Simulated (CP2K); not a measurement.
# Co (P6_3/mmc) in CP2K: single point with PBEsol

Aim: the single point of Co with PBEsol.

Program: CP2K 2026.2. These are calculated values, not measurements. Logs are shortened: lines on timing, memory, paths and dates and some standing lists are left out, and cuts for length are marked.

## (1) The crystal as given

It takes space group P6_3/mmc (No. 194, hexagonal). The conventional cell has a = 2.472 Å, b = 2.472 Å, c = 4.021 Å, α = 90.00°, β = 90.00°, γ = 120.00°. Co (site symmetry -6m2) is surrounded by 12 Co at 2.47 Å.

## (2) Single point, PBEsol, collinear spin, ferromagnetic start

co_scf.inp

```
&GLOBAL
  PROJECT co_scf
  RUN_TYPE ENERGY_FORCE
  PRINT_LEVEL LOW
&END GLOBAL
&FORCE_EVAL
  METHOD QS
  STRESS_TENSOR ANALYTICAL
  &DFT
    BASIS_SET_FILE_NAME BASIS_MOLOPT_UZH
    POTENTIAL_FILE_NAME POTENTIAL_UZH
    UKS T
    MULTIPLICITY 9
    &MGRID
      CUTOFF 850
      REL_CUTOFF 60
      NGRIDS 4
    &END MGRID
    &QS
      METHOD GPW
      EPS_DEFAULT 1.0E-10
    &END QS
    &KPOINTS
      SCHEME MONKHORST-PACK 12 12 7
      GAMMA_CENTERED T
      SYMMETRY T
      SYMMETRY_BACKEND SPGLIB
    &END KPOINTS
    &SCF
      SCF_GUESS ATOMIC
      EPS_SCF 1.0E-6
      MAX_SCF 150
      ADDED_MOS 16 24
      CHOLESKY OFF
      EPS_EIGVAL 1.0E-7
      &DIAGONALIZATION ON
        ALGORITHM STANDARD
      &END DIAGONALIZATION
      &MIXING ON
        METHOD PULAY_MIXING
        ALPHA 0.4
        BETA 1.5
        NBUFFER 6
      &END MIXING
      &SMEAR ON
        METHOD FERMI_DIRAC
        ELECTRONIC_TEMPERATURE 580.23
      &END SMEAR
    &END SCF
    &XC
      &XC_FUNCTIONAL
        &PBE
          PARAMETRIZATION PBESOL
        &END PBE
      &END XC_FUNCTIONAL
    &END XC
    &PRINT
      &KPOINTS ON
      &END KPOINTS
      &MULLIKEN ON
      &END MULLIKEN
      &MO ON
        ENERGIES T
        OCCUPATION_NUMBERS T
        &EACH
          QS_SCF 0
        &END EACH
        ADD_LAST NUMERIC
      &END MO
    &END PRINT
  &END DFT
  &SUBSYS
    &CELL
      ABC 2.4719999032 2.4719999032 4.0211440800
      ALPHA_BETA_GAMMA 90.0000000000 90.0000000000 120.0000000003
      PERIODIC XYZ
    &END CELL
    &COORD
      SCALED
      Co  0.6666666667 0.3333333333 0.7500000000
      Co  0.3333333333 0.6666666667 0.2500000000
    &END COORD
    &KIND Co
      BASIS_SET TZVP-MOLOPT-PBE-GTH-q17
      POTENTIAL GTH-PBE-q17
      MAGNETIZATION 3.5
    &END KIND
    &PRINT
      &ATOMIC_COORDINATES ON
      &END ATOMIC_COORDINATES
      &CELL ON
      &END CELL
    &END PRINT
  &END SUBSYS
  &PRINT
    &FORCES ON
    &END FORCES
    &STRESS_TENSOR ON
    &END STRESS_TENSOR
  &END PRINT
&END FORCE_EVAL
```

Potentials or basis: POTENTIAL_UZH Co GTH-PBE-q17; TZVP-MOLOPT-PBE-GTH basis.

On the command line:

```
> OMP_NUM_THREADS=1 cp2k.psmp -i co_scf.inp -o co_scf.out
```

co_scf.out:

```text

 CP2K| version string:                                       CP2K version 2026.2
 CP2K| Input file name                                                co_scf.inp

 GLOBAL| Force Environment number                                              1
 GLOBAL| Basis set file name                                    BASIS_MOLOPT_UZH
 GLOBAL| Potential file name                                       POTENTIAL_UZH
 GLOBAL| MM Potential file name                                     MM_POTENTIAL
 GLOBAL| Coordinate file name                                      __STD_INPUT__
 GLOBAL| Method name                                                        CP2K
 GLOBAL| Project name                                                     co_scf
 GLOBAL| Run type                                                   ENERGY_FORCE
 GLOBAL| FFT library                                                       FFTW3
[... 6 lines left out ...]
 GLOBAL| Total number of message passing processes                             1
 GLOBAL| Number of threads for this process                                    1
 GLOBAL| CPU model name                                                  UNKNOWN

 CELL| Volume [angstrom^3]:                                            21.280272
 CELL| Vector a [angstrom]:       2.472     0.000     0.000   |a| =     2.472000
 CELL| Vector b [angstrom]:      -1.236     2.141     0.000   |b| =     2.472000
 CELL| Vector c [angstrom]:       0.000     0.000     4.021   |c| =     4.021144
 CELL| Angle (b,c), alpha [degree]:                                    90.000000
 CELL| Angle (a,c), beta  [degree]:                                    90.000000
 CELL| Angle (a,b), gamma [degree]:                                   120.000000
 CELL| Numerically orthorhombic:                                              NO
 CELL| Periodicity                                                           XYZ

 CELL_REF| Volume [angstrom^3]:                                        21.280272
 CELL_REF| Vector a [angstrom     2.472     0.000     0.000   |a| =     2.472000
 CELL_REF| Vector b [angstrom    -1.236     2.141     0.000   |b| =     2.472000
 CELL_REF| Vector c [angstrom     0.000     0.000     4.021   |c| =     4.021144
 CELL_REF| Angle (b,c), alpha [degree]:                                90.000000
 CELL_REF| Angle (a,c), beta  [degree]:                                90.000000
 CELL_REF| Angle (a,b), gamma [degree]:                               120.000000
 CELL_REF| Numerically orthorhombic:                                          NO
 CELL_REF| Periodicity                                                       XYZ
[... 9 lines left out ...]
 TOTAL NUMBERS AND MAXIMUM NUMBERS

  Total number of            - Atomic kinds:                                   1
                             - Atoms:                                          2
                             - Shell sets:                                     2
                             - Shells:                                        22
                             - Primitive Cartesian functions:                 12
                             - Cartesian basis functions:                     82
                             - Spherical basis functions:                     70

  Maximum angular momentum of- Orbital basis functions:                        3
                             - Local part of the GTH pseudopotential:          2
                             - Non-local part of the GTH pseudopotential:      3

 MODULE QUICKSTEP: ATOMIC COORDINATES IN ANGSTROM

   Atom Kind Element         X             Y             Z       Z(eff)     Mass
      1    1 Co   27      1.236000      0.713605      3.015858  17.0000  58.9332
      2    1 Co   27     -0.000000      1.427210      1.005286  17.0000  58.9332

 SCF PARAMETERS         Density guess:                                    ATOMIC
                        --------------------------------------------------------
                        max_scf:                                             150
                        max_scf_history:                                       0
                        max_diis:                                              4
[... 5 lines left out ...]
                        --------------------------------------------------------
                        level_shift [a.u.]:                             0.000000
                        added MOs                                        16   24
                        --------------------------------------------------------
                        Mixing method:                              PULAY_MIXING
                                                charge density mixing in g-space
                        --------------------------------------------------------
[... 9 lines left out ...]
 *******************************************************************************
 BRILLOUIN| K-point scheme                                        Monkhorst-Pack
 BRILLOUIN| K-Point grid                                            12   12    7
 BRILLOUIN| Gamma-centered k-point mesh                                     ON
 BRILLOUIN| K-point symmetry accuracy                               0.100000E-05
 BRILLOUIN| K-Point point group symmetrization                                ON
 BRILLOUIN| Symmetry backend                                             SPGLIB
 BRILLOUIN| Symmetry reduction method                                    SPGLIB
 BRILLOUIN| Wavefunction type                                            COMPLEX
 BRILLOUIN| List of Kpoints [2 Pi/Bohr]                                       76
 BRILLOUIN| Number           Weight            X              Y              Z
 BRILLOUIN|     1           0.01190       -0.41667       -0.41667       -0.42857
 BRILLOUIN|     2           0.01190       -0.41667       -0.41667       -0.28571
 BRILLOUIN|     3           0.01190       -0.41667       -0.41667       -0.14286
 BRILLOUIN|     4           0.00595       -0.41667       -0.41667        0.00000
 BRILLOUIN|     5           0.02381       -0.41667       -0.33333       -0.42857
 BRILLOUIN|     6           0.02381       -0.41667       -0.33333       -0.28571
[... 32 lines left out ...]
 BRILLOUIN|    39           0.02381       -0.33333        0.08333       -0.14286
 BRILLOUIN|    40           0.01190       -0.33333        0.08333        0.00000
 [... further k-points ...]
 *******************************************************************************

 Extrapolation method: initial_guess

 Spin 1

 Number of electrons:                                                         21
 Number of occupied orbitals:                                                 21
 Number of molecular orbitals:                                                37

 Spin 2

 Number of electrons:                                                         13
 Number of occupied orbitals:                                                 13
 Number of molecular orbitals:                                                37

 Number of orbital functions:                                                 70
 Number of independent orbital functions:                                     70

 SCF WAVEFUNCTION OPTIMIZATION

  Step     Update method      Time    Convergence         Total energy    Change
  ------------------------------------------------------------------------------
     1 NoMix/Diag. 0.40E+00   16.4     0.66975092      -290.3586939012 -2.90E+02
     2 Pulay/Diag. 0.40E+00   15.0     0.04676474      -295.1442466917 -4.79E+00
     3 Pulay/Diag. 0.40E+00   15.0     0.05382987      -290.3945064372  4.75E+00
     4 Pulay/Diag. 0.40E+00   15.0     0.00732687      -289.7217363266  6.73E-01
     5 Pulay/Diag. 0.40E+00   15.2     0.00546628      -290.3413323230 -6.20E-01
     6 Pulay/Diag. 0.40E+00   15.4     0.00053827      -290.3631733387 -2.18E-02
     7 Pulay/Diag. 0.40E+00   15.1     0.00020172      -290.3740671720 -1.09E-02
     8 Pulay/Diag. 0.40E+00   15.3     0.00004754      -290.3807519338 -6.68E-03
     9 Pulay/Diag. 0.40E+00   15.3     0.00000732      -290.3809724324 -2.20E-04
    10 Pulay/Diag. 0.40E+00   15.4     0.00000182      -290.3805995604  3.73E-04
    11 Pulay/Diag. 0.40E+00   15.4     0.00000037      -290.3807163611 -1.17E-04

  *** SCF run converged in    11 steps ***

  Electronic density on regular grids:        -33.9999999650        0.0000000350
  Core density on regular grids:               33.9999999992       -0.0000000008
  Total charge density on r-space grids:        0.0000000342
  Total charge density g-space grids:           0.0000000342

  Overlap energy of the core charge distribution:               0.00000000000000
  Self energy of the core charge distribution:               -460.66843556502516
  Core Hamiltonian energy:                                    129.16215622229956
  Hartree energy:                                              70.78263476111978
  Exchange-correlation energy:                                -29.65652674846462
  Electronic entropic energy:                                  -0.00054503097916
  Fermi energy:                                                 0.51556652570902

  Total energy:                                              -290.38071636114051
  Total energy (extrapolated to T->0):                       -290.38044384565092

 MO| ALPHA EIGENVALUES AND OCCUPATION NUMBERS FOR K POINT 1
 MO|
 MO|  Index      Eigenvalue [a.u.]        Eigenvalue [eV]             Occupation
 MO|      1              -3.015079             -82.044461               1.000000
 MO|      2              -3.014966             -82.041397               1.000000
 MO|      3              -1.672693             -45.516299               1.000000
 MO|      4              -1.672253             -45.504322               1.000000
 MO|      5              -1.666998             -45.361327               1.000000
 MO|      6              -1.666266             -45.341411               1.000000
[... 29 lines left out ...]
 MO|     36               2.299784              62.580316               0.000000
 MO|     37               2.336156              63.570050               0.000000
 MO| Sum:                                                              18.000000
[... 384 lines left out ...]
 MO|     36               2.288188              62.264754               0.000000
 MO|     37               2.474714              67.340397               0.000000
 MO| Sum:                                                              15.285685
 MO| E(Fermi):            0.515567 a.u.         14.029279 eV
 MO| Band gap:            0.009965 a.u.          0.271163 eV

 MO| ALPHA EIGENVALUES AND OCCUPATION NUMBERS FOR K POINT 6
 MO|
 MO|  Index      Eigenvalue [a.u.]        Eigenvalue [eV]             Occupation
 MO|      1              -3.015102             -82.045091               1.000000
 MO|      2              -3.014870             -82.038775               1.000000
 MO|      3              -1.671558             -45.485416               1.000000
 MO|      4              -1.670871             -45.466721               1.000000
 MO|      5              -1.668644             -45.406115               1.000000
 MO|      6              -1.666799             -45.355910               1.000000
[... 29 lines left out ...]
 MO|     36               2.291080              62.343469               0.000000
 MO|     37               2.341363              63.711718               0.000000
 MO| Sum:                                                              18.000000
[... 126 lines left out ...]
 MO|     36               2.258303              61.451542               0.000000
 MO|     37               2.296061              62.479001               0.000000
 MO| Sum:                                                              14.999743
 MO| E(Fermi):            0.515567 a.u.         14.029279 eV

 [... the levels of further k-points ...]

  Integrated spin density:                                          3.3195434709
  Integrated absolute spin density:                                 3.6226238110

 !-----------------------------------------------------------------------------!
                     Mulliken Population Analysis

 #  Atom  Element  Kind  Atomic population (alpha,beta) Net charge  Spin moment
       1     Co       1         9.329886     7.670114     0.000000     1.659772
       2     Co       1         9.329886     7.670114    -0.000000     1.659772
 # Total charge and spin       18.659772    15.340228    -0.000000     3.319543

 !-----------------------------------------------------------------------------!

 ENERGY| Total FORCE_EVAL ( QS ) energy [hartree]           -290.380714644816635

 FORCES| Atomic forces [hartree/bohr]
 FORCES|   Atom     x               y               z               |f|
 FORCES|      1  6.27032501E-07 -3.59501234E-07  6.80446511E-08   7.25975874E-07
 FORCES|      2 -6.27032529E-07  3.59501286E-07 -6.80447173E-08   7.25975930E-07
 FORCES| Sum    -2.82305822E-14  5.12915102E-14 -6.61472637E-14
 FORCES| Total atomic force                                       8.83359795E-14

 STRESS| Analytical stress tensor [bar]
 STRESS|                        x                   y                   z
 STRESS|      x       -3.14221269421E+04   4.91673878676E+00   4.53219705378E-04
 STRESS|      y        4.91673878676E+00  -3.14164763834E+04   2.63343282095E-04
 STRESS|      z        4.53219705378E-04   2.63343282095E-04  -5.65753416292E+04
 STRESS| 1/3 Trace                                            -3.98046483182E+04
 STRESS| Determinant                                          -5.58496205755E+13

 STRESS| Eigenvectors and eigenvalues of the analytical stress tensor [bar]
 STRESS|                        1                   2                   3
 STRESS| Eigenvalues  -5.65753416292E+04  -3.14249723350E+04  -3.14136309905E+04
 STRESS|      x          -0.000000018016      0.865513294812      0.500885951593
 STRESS|      y          -0.000000010464     -0.500885951593      0.865513294812
 STRESS|      z           1.000000000000      0.000000010352      0.000000018081
```

It took 3.3 min on 1 thread of Arm Neoverse V1, shared host; peak memory 0.52 GiB.

What came out:

```yaml
Free_energy: -7901.6611 eV
Pressure: -4.0 GPa
Net_moment: 3.32 μB per cell
Absolute_moment: 3.62 μB per cell
Site_moments: Co +1.66 μB
```

Caveat: the potentials were made for another functional, which shifts forces and pressure; the basis of atomic orbitals isn't converged, which shifts pressures, moduli and gaps.
